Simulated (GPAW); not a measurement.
# PbS (Galena) (Fm-3m) in GPAW: further runs

Aim: see how the results for PbS (Galena) move with the level of theory and the settings. Levels: TASK, PW91, OLYP, PBE. Tasks: equation of state, RPA correlation energy.

Everything below comes from runs of GPAW 26.7.0. Logs are shortened: lines on timing, memory, paths and dates and some standing lists are left out, and cuts for length are marked. The log counts tension as positive stress, the text compression.

## Step 1: The crystal as given

Symmetry: Fm-3m, No. 225, cubic system. Conventional cell: a = 5.931 Å, b = 5.931 Å, c = 5.931 Å, α = 90.00°, β = 90.00°, γ = 90.00°. Pb (site symmetry m-3m) has 6 S at 2.97 Å as nearest neighbours. Around S (site symmetry m-3m) lie 6 Pb at 2.97 Å.

## Step 2: Equation of state, TASK

The input, run.py:

```python
from ase.eos import EquationOfState
from ase.io import Trajectory, read
from ase.units import GPa
from gpaw import GPAW, PW

atoms = read('PbS.cif')

traj = Trajectory('eos.traj', 'w')
volumes, energies = [], []
for x in [0.94, 0.96, 0.98, 1.0, 1.02, 1.04, 1.06]:
    a = atoms.copy()
    a.set_cell(atoms.cell * x**(1 / 3), scale_atoms=True)
    calc = GPAW(mode=PW(600),
                xc='MGGA_X_TASK+LDA_C_PW',
                kpts={'size': (6, 6, 6), 'gamma': True},
                occupations={'name': 'fermi-dirac', 'width': 0.05},
                nbands=19,
                convergence={'density': 1e-05, 'energy': 1e-05},
                maxiter=150,
                txt=f'eos-{x:.2f}.txt')
    a.calc = calc
    energies.append(a.get_potential_energy(force_consistent=True))
    volumes.append(a.get_volume())
    p = -a.get_stress()[:3].mean() / GPa
    calc.write(f'eos-{x:.2f}.gpw')
    traj.write(a)
    print(f'{x:.2f} {volumes[-1]:10.4f} A^3 {energies[-1]:14.6f} eV {p:9.3f} GPa', flush=True)

v0, e0, B = EquationOfState(volumes, energies, eos='birchmurnaghan').fit()
print(f'V0 = {v0:.4f} A^3, E0 = {e0:.6f} eV, B0 = {B / GPa:.2f} GPa')
```

The input, PbS.cif:

```cif
data_PbS
_cell_length_a 4.19420387
_cell_length_b 4.19420387
_cell_length_c 4.19420387
_cell_angle_alpha 60.00000000
_cell_angle_beta 60.00000000
_cell_angle_gamma 60.00000000
_space_group_name_H-M_alt 'P1'
_space_group_name_Hall 'P 1'
_space_group_IT_number 1
loop_
_space_group_symop_operation_xyz
'x,y,z'
loop_
_atom_site_label
_atom_site_type_symbol
_atom_site_symmetry_multiplicity
_atom_site_Wyckoff_symbol
_atom_site_fract_x
_atom_site_fract_y
_atom_site_fract_z
_atom_site_occupancy
Pb1 Pb 1 a 0.0000000000 0.0000000000 0.0000000000 1
S1 S 1 a 0.5000000000 0.5000000000 0.5000000000 1
```

Potentials or basis: GPAW PAW data sets (gpaw-data 1.2.1), pw.

Launch:

```bash
OMP_NUM_THREADS=1 python run.py
```

The log of the run:

```text
__  _  _
 | _ |_)|_||  |
 |__||  | ||/\| - 26.7.0

Input parameters:
  mode=PW(ecut=600.0),
  convergence={'density': 1e-05, 'energy': 1e-05},
  kpts=MonkhorstPack(size=(6, 6, 6), gamma=True),
  maxiter=150,
  nbands=19,
  occupations=Occupations(name='fermi-dirac', width=0.05),
  xc=XC(name='MGGA_X_TASK+LDA_C_PW')

Diagonalizing LCAO Hamiltonian
Converting LCAO to pw mode

                   S

       Pb

Atoms  # Å, Bohr magnetons
|   | symbol |        x |        y |        z |    initial magnetic moments |
|---|--------|----------|----------|----------|-----------------------------|
| 0 |     Pb | 0.000000 | 0.000000 | 0.000000 | ( 0.0000,  0.0000,  0.0000) |
| 1 |      S | 4.137518 | 2.388797 | 1.689135 | ( 0.0000,  0.0000,  0.0000) |

Unit cell  # Å
| periodic |        x |        y |        z |  lengths |    angles |
|----------|----------|----------|----------|----------|-----------|
|      yes | 4.137518 | 0.000000 | 0.000000 | 4.137518 | 60.000000 |
|      yes | 2.068759 | 3.583196 | 0.000000 | 4.137518 | 60.000000 |
|      yes | 2.068759 | 1.194399 | 3.378270 | 4.137518 | 60.000000 |

Number of symmetries: 48
Symmetry operations  # r_c * U_cc + t_c -> r_c
|    | kind |            matrix            |
|----|------|------------------------------|
|  0 |  σ   |  1, 0, 0,  1, 0,-1,  1,-1, 0 |
|  1 |  C2  |  1, 0, 0,  1,-1, 0,  1, 0,-1 |
|  2 |  E   |  1, 0, 0,  0, 1, 0,  0, 0, 1 |
|  3 |  σ   |  1, 0, 0,  0, 0, 1,  0, 1, 0 |
|  4 |  C4  |  1, 0,-1,  1, 0, 0,  1,-1, 0 |
|  5 |  S6  |  1, 0,-1,  1,-1, 0,  1, 0, 0 |
|  6 |  σ   |  1, 0,-1,  0, 1,-1,  0, 0,-1 |
|  7 |  C3  |  1, 0,-1,  0, 0,-1,  0, 1,-1 |
|  8 |  S6  |  1,-1, 0,  1, 0, 0,  1, 0,-1 |
|  9 |  C4  |  1,-1, 0,  1, 0,-1,  1, 0, 0 |
| 10 |  C3  |  1,-1, 0,  0,-1, 1,  0,-1, 0 |
| 11 |  σ   |  1,-1, 0,  0,-1, 0,  0,-1, 1 |
| 12 |  σ   |  0, 1, 0,  1, 0, 0,  0, 0, 1 |
| 13 |  C4  |  0, 1, 0,  0, 1,-1, -1, 1, 0 |
| 14 |  C3  |  0, 1, 0,  0, 0, 1,  1, 0, 0 |
| 15 |  S6  |  0, 1, 0, -1, 1, 0,  0, 1,-1 |
| 16 |  C2  |  0, 1,-1,  1, 0,-1,  0, 0,-1 |
| 17 |  σ   |  0, 1,-1,  0, 1, 0, -1, 1, 0 |
| 18 |  S4  |  0, 1,-1,  0, 0,-1,  1, 0,-1 |
| 19 |  C4  |  0, 1,-1, -1, 1, 0,  0, 1, 0 |
| 20 |  C3  |  0, 0, 1,  1, 0, 0,  0, 1, 0 |
| 21 |  σ   |  0, 0, 1,  0, 1, 0,  1, 0, 0 |
| 22 |  S6  |  0, 0, 1,  0,-1, 1, -1, 0, 1 |
| 23 |  C4  |  0, 0, 1, -1, 0, 1,  0,-1, 1 |
| 24 |  S4  |  0, 0,-1,  1, 0,-1,  0, 1,-1 |
| 25 |  C3  |  0, 0,-1,  0, 1,-1,  1, 0,-1 |
| 26 |  C2  |  0, 0,-1,  0,-1, 0, -1, 0, 0 |
| 27 |  S6  |  0, 0,-1, -1, 0, 0,  0,-1, 0 |
| 28 |  S4  |  0,-1, 1,  1,-1, 0,  0,-1, 0 |
| 29 |  C4  |  0,-1, 1,  0, 0, 1, -1, 0, 1 |
| 30 |  C2  |  0,-1, 1,  0,-1, 0,  1,-1, 0 |
| 31 |  σ   |  0,-1, 1, -1, 0, 1,  0, 0, 1 |
| 32 |  C3  |  0,-1, 0,  1,-1, 0,  0,-1, 1 |
| 33 |  S6  |  0,-1, 0,  0, 0,-1, -1, 0, 0 |
| 34 |  S4  |  0,-1, 0,  0,-1, 1,  1,-1, 0 |
| 35 |  C2  |  0,-1, 0, -1, 0, 0,  0, 0,-1 |
| 36 |  C2  | -1, 1, 0,  0, 1, 0,  0, 1,-1 |
| 37 |  S6  | -1, 1, 0,  0, 1,-1,  0, 1, 0 |
| 38 |  S4  | -1, 1, 0, -1, 0, 1, -1, 0, 0 |
| 39 |  C3  | -1, 1, 0, -1, 0, 0, -1, 0, 1 |
| 40 |  S6  | -1, 0, 1,  0, 0, 1,  0,-1, 1 |
| 41 |  C2  | -1, 0, 1,  0,-1, 1,  0, 0, 1 |
| 42 |  C3  | -1, 0, 1, -1, 1, 0, -1, 0, 0 |
| 43 |  S4  | -1, 0, 1, -1, 0, 0, -1, 1, 0 |
| 44 |  C2  | -1, 0, 0,  0, 0,-1,  0,-1, 0 |
| 45 |  i   | -1, 0, 0,  0,-1, 0,  0, 0,-1 |
| 46 |  σ   | -1, 0, 0, -1, 1, 0, -1, 0, 1 |
| 47 |  C2  | -1, 0, 0, -1, 0, 1, -1, 1, 0 |

BZ-sampling:
  Number of BZ points: 216
  Number of IBZ points: 16

  Monkhorst-Pack size: [6, 6, 6]
  Monkhorst-Pack shift: [0.08333333333333333, 0.08333333333333333, 0.08333333333333333]

K-points  # in reciprocal-cell coordinates
|     |                                coordinates |     weight |
|-----|--------------------------------------------|------------|
|   0 | (  0.00000000,   0.00000000,   0.00000000) | 0.00462963 |
|   1 | (  0.16666667,   0.16666667,   0.00000000) | 0.02777778 |
|   2 | (  0.16666667,   0.16666667,   0.16666667) | 0.03703704 |
|   3 | (  0.33333333,   0.16666667,   0.16666667) | 0.05555556 |
|   4 | (  0.33333333,   0.33333333,  -0.33333333) | 0.05555556 |
|   5 | (  0.33333333,   0.33333333,   0.00000000) | 0.02777778 |
|   6 | (  0.33333333,   0.33333333,   0.16666667) | 0.11111111 |
|   7 | (  0.33333333,   0.33333333,   0.33333333) | 0.03703704 |
|   8 | (  0.50000000,   0.33333333,  -0.33333333) | 0.11111111 |
|   9 | (  0.50000000,   0.33333333,  -0.16666667) | 0.05555556 |
| ... |                                            |            |
|  15 | (  0.50000000,   0.50000000,   0.50000000) | 0.01851852 |

Plane wave coefficients: 1687
Cutoff: 600.0 eV

Spin-components: 1 (collinear spins)
Bands:           19
Projectors:      11
Spin-degeneracy: 2
Datatype:        complex128

Density:
  Valence electrons: 20.0
  Components: 1
  Grid points: [24 24 24]
  Charge: 0.0  # |e|

Potential:
  Grid points: [24 24 24]

species:
  Pb:
    name:    Lead
    Z:       82.0
    valence: 14
    core:    68
    charge:  0.0  # [|e|]
    compensation charges:
      type: gauss
      rc: 0.38  # [Å]
      lmax: 2
    cutoffs:
      filter: 2.36  # [Å]
      core: 2.43  # [Å]
    projectors
    | kind |    occ | energy [eV] | rcut [Å] |
    |------|--------|-------------|----------|
    |   6s |  2.000 |     -11.969 |    1.259 |
    |   6p |  2.000 |      -3.506 |    1.275 |
    |   5d | 10.000 |     -21.211 |    1.217 |
    |    s |        |      15.243 |    1.259 |
    |    p |        |      23.705 |    1.275 |
    |    d |        |       6.001 |    1.217 |

    Using partial waves for Pb as LCAO basis

  S:
    name:    Sulfur
    Z:       16.0
    valence: 6
    core:    10
    charge:  0.0  # [|e|]
    compensation charges:
      type: gauss
      rc: 0.24  # [Å]
      lmax: 2
    cutoffs:
      filter: 1.77  # [Å]
      core: 1.66  # [Å]
    projectors
    | kind |    occ | energy [eV] | rcut [Å] |
    |------|--------|-------------|----------|
    |   3s |  2.000 |     -17.254 |    0.974 |
    |   3p |  4.000 |      -7.008 |    0.979 |
    |    s |        |       9.957 |    0.974 |
    |    p |        |      20.203 |    0.979 |
    |    d |        |       0.000 |    0.900 |

    Using partial waves for S as LCAO basis

Reference energy: -578132.083262  # eV

eigensolver:
  PPCG
  Converge bands: occupied
  niter=2

density mixing:
  MSR1-Mixer
  Pratt-step length: 0.05
  Maximum mixing coefficient: 0.75
  Old densities: 10
  SVD Regularization: 0.005
  Good broyden scale: 1.0
  Trust region scale: 1.0
  Backstep threshold: 4.0
  History deletion threshold: 6.0
  Fourier metric: weight=20.0, sigma=0.015

occupation numbers:
  Fermi-Dirac:
    width: 0.0500  # eV

poisson solver:
  ecut: 4800.0  # eV

xc functional:
  name: MGGA_X_TASK+LDA_C_PW with 2 nearest neighbor stencil

convergence criteria:
- Maximum integral of absolute [dens]ity change: 1e-05 electrons / valence electron
- Maximum [total energy] change in last 3 cyles: 1e-05 eV / valence electron
- Maximum integral of absolute [eigenst]ate change: 4e-08 eV^2 / valence electron
maximum number of iterations: 150

SCF iterations
|iter     | |      energy | eigst |  dens |
|---------|-|-------------|-------|-------|
|iter:   1| |   39.973965 | +0.12 |       |
|iter:   2| |   55.789087 | -0.45 | -1.16 |
|iter:   3| |-489750.470243 | +4.68 | -1.15 |
|iter:   4| |   80.914513 | +1.91 | +1.65 |
|iter:   5| |   55.003337 | +0.98 | -0.59 |
|iter:   6| |   55.645268 | -0.61 | -1.53 |
|iter:   7| |   55.750820 | -2.03 | -1.33 |
|iter:   8| |   55.814369 | -2.33 | -1.62 |
|iter:   9| |   55.821781 | -2.93 | -1.96 |
|iter:  10| |   55.825986 | -3.52 | -2.13 |
|iter:  11| |   55.829408 | -3.66 | -2.32 |
|iter:  12| |   55.830235 | -4.54 | -2.74 |
|iter:  13| |   55.830333 | -5.50 | -3.15 |
|iter:  14| |   55.830369c| -5.96 | -3.36 |
|iter:  15| |   55.830374c| -6.26 | -3.85 |
|iter:  16| |   55.830373c| -6.57 | -4.52 |
|iter:  17| |   55.830373c| -7.59c| -4.89 |
|iter:  18| |   55.830373c| -7.55c| -5.35c|

Converged in 18 steps
Energy contributions relative to reference atoms: (reference = -578132.083262)

Energy contributions:
  Kinetic:          55.742670
  Coulomb:         -53.530970
  Zero:              0.725930
  External:          0.000000
  Xc:               52.892745
  Entropy:          -0.000000
  Spinorbit:         0.000000
  ----------------------------
  Free energy:      55.830373
  Extrapolated:     55.830373

dipole moment: (-35.492715, -20.491728, -14.489840)  # |e|*Ang

Fermi level: 7.325
Eigenvalues  # (at kpt = [0.000, 0.000, 0.000])
| band index |      eig [eV] | occ [0-2] |
|------------|---------------|-----------|
|          0 |       -11.428 |     2.000 |
|        ... |               |           |
|          2 |       -11.428 |     2.000 |
|          3 |       -11.384 |     2.000 |
|          4 |       -11.384 |     2.000 |
|          5 |        -8.536 |     2.000 |
|          6 |         0.589 |     2.000 |
|          7 |         4.001 |     2.000 |
[... 9 lines left out ...]
|         17 |        17.139 |     0.000 |
|         18 |        17.363 |     0.000 |

Gap: 1.145 eV
Transition (v -> c):
  (s=0, k=15, n=9, [0.50, 0.50, 0.50]) -> (s=0, k=15, n=10, [0.50, 0.50, 0.50])
No difference between direct/indirect transitions

Stress tensor  # eV/Ang^3
|         x |         y |         z |
|-----------|-----------|-----------|
| -0.065432 |  0.000000 |  0.000000 |
|  0.000000 | -0.065432 |  0.000000 |
|  0.000000 |  0.000000 | -0.065432 |

# Writing to eos-0.96.gpw (mode='')
```

It took 5.2 min on 1 thread of Arm Neoverse V2, shared host; peak memory 0.9 GiB.

Results:

```yaml
Equilibrium_volume: "29.85 Å³/atom (rough: see the caveat)"
Bulk_modulus: 41 GPa (rough)
```

Energy against volume, from the lowest point:
| volume (Å³/atom) | energy (meV/atom) |
| --- | --- |
| 24.521 | 148.51 |
| 25.042 | 111.31 |
| 25.564 | 79.75 |
| 26.086 | 53.29 |
| 26.607 | 31.45 |
| 27.129 | 13.83 |
| 27.651 | 0.00 |

Caveat: the minimum lies near or beyond the end of the volumes run; the PAW data sets were made with another functional, which shifts forces and pressure a little. Spin-orbit coupling is left out, which matters for the levels of Pb.

## Step 3: Equation of state, PW91

Edit run.py of step 2 so:

```diff
@@ -1 +1,3 @@
+import spglib
+from ase import Atoms
 from ase.eos import EquationOfState
@@ -3,5 +5,10 @@
 from ase.units import GPa
-from gpaw import GPAW, PW
+from gpaw import GPAW, PW, setup_paths
+
+setup_paths.insert(0, '.')
 
 atoms = read('PbS.cif')
+cell, positions, numbers = spglib.find_primitive(
+    (atoms.cell[:], atoms.get_scaled_positions(), atoms.numbers), symprec=1e-4)
+atoms = Atoms(numbers, cell=cell, scaled_positions=positions, pbc=True)
 
@@ -13,3 +20,3 @@
     calc = GPAW(mode=PW(600),
-                xc='MGGA_X_TASK+LDA_C_PW',
+                xc='GGA_X_PW91+GGA_C_PW91',
                 kpts={'size': (6, 6, 6), 'gamma': True},
```

The input, PbS.cif:

```cif
data_PbS
_cell_length_a 5.93150000
_cell_length_b 5.93150000
_cell_length_c 5.93150000
_cell_angle_alpha 90.00000000
_cell_angle_beta 90.00000000
_cell_angle_gamma 90.00000000
_space_group_name_H-M_alt 'Fm-3m'
_space_group_name_Hall '-F 4 2 3'
_space_group_IT_number 225
loop_
_space_group_symop_operation_xyz
'x,y,z'
'-x,-y,-z'
'-y,x,z'
'y,-x,-z'
'-x,-y,z'
'x,y,-z'
'y,-x,z'
'-y,x,-z'
'x,-y,-z'
'-x,y,z'
'-y,-x,-z'
'y,x,z'
'-x,y,-z'
'x,-y,z'
'y,x,-z'
'-y,-x,z'
'z,x,y'
'-z,-x,-y'
'z,-y,x'
'-z,y,-x'
'z,-x,-y'
'-z,x,y'
'z,y,-x'
'-z,-y,x'
'-z,x,-y'
'z,-x,y'
'-z,-y,-x'
'z,y,x'
'-z,-x,y'
'z,x,-y'
'-z,y,x'
'z,-y,-x'
'y,z,x'
'-y,-z,-x'
'x,z,-y'
'-x,-z,y'
'-y,z,-x'
'y,-z,x'
'-x,z,y'
'x,-z,-y'
'-y,-z,x'
'y,z,-x'
'-x,-z,-y'
'x,z,y'
'y,-z,-x'
'-y,z,x'
'x,-z,y'
'-x,z,-y'
'x,y+1/2,z+1/2'
'-x,-y+1/2,-z+1/2'
'-y,x+1/2,z+1/2'
'y,-x+1/2,-z+1/2'
[... 63 lines left out ...]
'-z+1/2,y,-x+1/2'
'z+1/2,-x,-y+1/2'
'-z+1/2,x,y+1/2'
'z+1/2,y,-x+1/2'
'-z+1/2,-y,x+1/2'
'-z+1/2,x,-y+1/2'
'z+1/2,-x,y+1/2'
'-z+1/2,-y,-x+1/2'
'z+1/2,y,x+1/2'
'-z+1/2,-x,y+1/2'
'z+1/2,x,-y+1/2'
'-z+1/2,y,x+1/2'
'z+1/2,-y,-x+1/2'
'y+1/2,z,x+1/2'
'-y+1/2,-z,-x+1/2'
'x+1/2,z,-y+1/2'
'-x+1/2,-z,y+1/2'
'-y+1/2,z,-x+1/2'
'y+1/2,-z,x+1/2'
'-x+1/2,z,y+1/2'
'x+1/2,-z,-y+1/2'
'-y+1/2,-z,x+1/2'
'y+1/2,z,-x+1/2'
'-x+1/2,-z,-y+1/2'
'x+1/2,z,y+1/2'
'y+1/2,-z,-x+1/2'
'-y+1/2,z,x+1/2'
'x+1/2,-z,y+1/2'
'-x+1/2,z,-y+1/2'
'x+1/2,y+1/2,z'
'-x+1/2,-y+1/2,-z'
'-y+1/2,x+1/2,z'
'y+1/2,-x+1/2,-z'
'-x+1/2,-y+1/2,z'
'x+1/2,y+1/2,-z'
'y+1/2,-x+1/2,z'
'-y+1/2,x+1/2,-z'
'x+1/2,-y+1/2,-z'
'-x+1/2,y+1/2,z'
'-y+1/2,-x+1/2,-z'
'y+1/2,x+1/2,z'
'-x+1/2,y+1/2,-z'
'x+1/2,-y+1/2,z'
'y+1/2,x+1/2,-z'
'-y+1/2,-x+1/2,z'
'z+1/2,x+1/2,y'
'-z+1/2,-x+1/2,-y'
'z+1/2,-y+1/2,x'
'-z+1/2,y+1/2,-x'
'z+1/2,-x+1/2,-y'
'-z+1/2,x+1/2,y'
'z+1/2,y+1/2,-x'
'-z+1/2,-y+1/2,x'
'-z+1/2,x+1/2,-y'
'z+1/2,-x+1/2,y'
'-z+1/2,-y+1/2,-x'
'z+1/2,y+1/2,x'
'-z+1/2,-x+1/2,y'
'z+1/2,x+1/2,-y'
'-z+1/2,y+1/2,x'
'z+1/2,-y+1/2,-x'
'y+1/2,z+1/2,x'
'-y+1/2,-z+1/2,-x'
'x+1/2,z+1/2,-y'
'-x+1/2,-z+1/2,y'
'-y+1/2,z+1/2,-x'
'y+1/2,-z+1/2,x'
'-x+1/2,z+1/2,y'
'x+1/2,-z+1/2,-y'
'-y+1/2,-z+1/2,x'
'y+1/2,z+1/2,-x'
'-x+1/2,-z+1/2,-y'
'x+1/2,z+1/2,y'
'y+1/2,-z+1/2,-x'
'-y+1/2,z+1/2,x'
'x+1/2,-z+1/2,y'
'-x+1/2,z+1/2,-y'
loop_
_atom_site_label
_atom_site_type_symbol
_atom_site_symmetry_multiplicity
_atom_site_Wyckoff_symbol
_atom_site_fract_x
_atom_site_fract_y
_atom_site_fract_z
_atom_site_occupancy
Pb1 Pb 4 a 0.0000000000 0.0000000000 0.0000000000 1
S1 S 4 b 0.5000000000 0.0000000000 0.0000000000 1
```

Potentials or basis: PAW data sets generated in the run's folder for this functional, pw.

Launch:

```bash
gpaw-setup -f GGA_X_PW91+GGA_C_PW91 Pb S
OMP_NUM_THREADS=1 python run.py
```

Run time: 69 s. Hardware: 1 thread of Arm Neoverse V2, shared host; peak memory 0.24 GiB.

The run converged. Its results:

| Quantity | Value |
| --- | --- |
| Equilibrium volume | 26.93 Å³/atom |
| Bulk modulus | 54 GPa |
| Pressure derivative of the bulk modulus | 3.8 |

Energy against volume, from the lowest point:
```csv
volume (Å³/atom),energy (meV/atom)
24.521,41.62
25.042,24.60
25.564,12.30
26.086,4.35
26.607,0.37
27.129,0.00
27.651,2.88
```

Spin-orbit coupling is left out, which matters for the levels of Pb. Zero-point motion and thermal expansion aren't in these numbers.

## Step 4: Equation of state, OLYP

Edit run.py of step 3 so:

```diff
@@ -1,3 +1 @@
-import spglib
-from ase import Atoms
 from ase.eos import EquationOfState
@@ -9,6 +7,3 @@
 
-atoms = read('PbS.cif')
-cell, positions, numbers = spglib.find_primitive(
-    (atoms.cell[:], atoms.get_scaled_positions(), atoms.numbers), symprec=1e-4)
-atoms = Atoms(numbers, cell=cell, scaled_positions=positions, pbc=True)
+atoms = read('POSCAR')
 
@@ -20,3 +15,3 @@
     calc = GPAW(mode=PW(600),
-                xc='GGA_X_PW91+GGA_C_PW91',
+                xc='GGA_X_OPTX+GGA_C_LYP',
                 kpts={'size': (6, 6, 6), 'gamma': True},
```

The input, POSCAR:

```
PbS
1.0
    0.0000000000      2.9657500000      2.9657500000
    2.9657500000      0.0000000000      2.9657500000
    2.9657500000      2.9657500000      0.0000000000
Pb S
1 1
Direct
    0.0000000000      0.0000000000      0.0000000000
    0.5000000000      0.5000000000      0.5000000000
```

Launch:

```bash
gpaw-setup -f GGA_X_OPTX+GGA_C_LYP Pb S
OMP_NUM_THREADS=1 python run.py
```

It took 75 s on 1 thread of Arm Neoverse V2, shared host; peak memory 0.26 GiB.

It converged, with:

| Item | Value |
| --- | --- |
| Equilibrium volume | 27.95 Å³/atom (rough: see the caveat) |
| Bulk modulus | 44 GPa (rough) |

Energy against volume, from the lowest point:
| volume (Å³/atom) | energy (meV/atom) |
| --- | --- |
| 24.521 | 72.43 |
| 25.042 | 50.05 |
| 25.564 | 32.34 |
| 26.086 | 18.86 |
| 26.607 | 9.20 |
| 27.129 | 3.10 |
| 27.651 | 0.00 |

Caveat: the minimum lies near or beyond the end of the volumes run.

(Part 1 of 2 ends here.)
